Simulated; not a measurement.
## TaNO under strain: Electric field gradients

The cell is a COD entry, relaxed with PBE at fixed cell and then changed (z stretched by 2 %, ions relaxed).

```
CELL_PARAMETERS angstrom
4.99000 0.00000 0.00000
0.00000 5.05000 0.00000
-0.88509 0.00000 5.22660
ATOMIC_POSITIONS crystal
Ta 0.29371 0.04564 0.21665
Ta 0.70629 0.54564 0.28335
Ta 0.70629 0.95436 0.78335
Ta 0.29371 0.45436 0.71665
N 0.44400 0.75599 0.47712
N 0.55600 0.25599 0.02288
N 0.55600 0.24401 0.52288
N 0.44400 0.74401 0.97712
O 0.06139 0.32303 0.34973
O 0.93861 0.82303 0.15027
O 0.93861 0.67697 0.65027
O 0.06139 0.17697 0.84973
```

Sites (sets of like atoms) are named by element and the number of their first atom in this list.

Computed with an electronic-structure code: DFT, PBE, plane waves and PAW, scalar-relativistic, 420 eV cutoff, Γ-centred 6×6×6 k-points, Fermi–Dirac smearing 0.02 eV.

V_zz is the principal component of the electric field gradient with the largest magnitude, η = (V_xx − V_yy)/V_zz and C_Q = eQV_zz/h.

181Ta: I = 7/2, Q = 3170 mb; N-14: I = 1, Q = 20.44 mb; 17O: I = 5/2, Q = -25.58 mb. Q values from Pyykkö, Mol. Phys. 116, 1328 (2018).

(1) What field gradients does the calculation give at each kind of site?

## Answers

(1) 

```
site  atoms (order as listed)                             first shell  V_zz (10²¹ V/m²)     η  C_Q (MHz)
  Ta               1, 2, 3, 4  3 O at 2.02–2.19 Å, 4 N at 2.06–2.19 Å            -13.20  0.50      -1012
   N               5, 6, 7, 8                     4 Ta at 2.06–2.19 Å              1.15  0.41      0.567
   O            9, 10, 11, 12                     3 Ta at 2.02–2.19 Å             -3.04  0.85       1.88
```

Without spin–orbit coupling the gradients at and beside Ta can be off by some per cent, at some sites by more. With these PAW files V_zz is typically within 2 to 3 % of all-electron values, but misses above 10 % occur on Ta.

The run behind this (12 atoms in its input) took 48 s of wall time on 4 threads of Arm Neoverse V1, with a peak memory of 0.89 GiB. Command: `dft run input.yaml --threads 4 --pin off --max-ram 8192MiB --backend cpu --events-out ev --progress --plain --runs-dir out`. The host was shared, and the program was a development build.
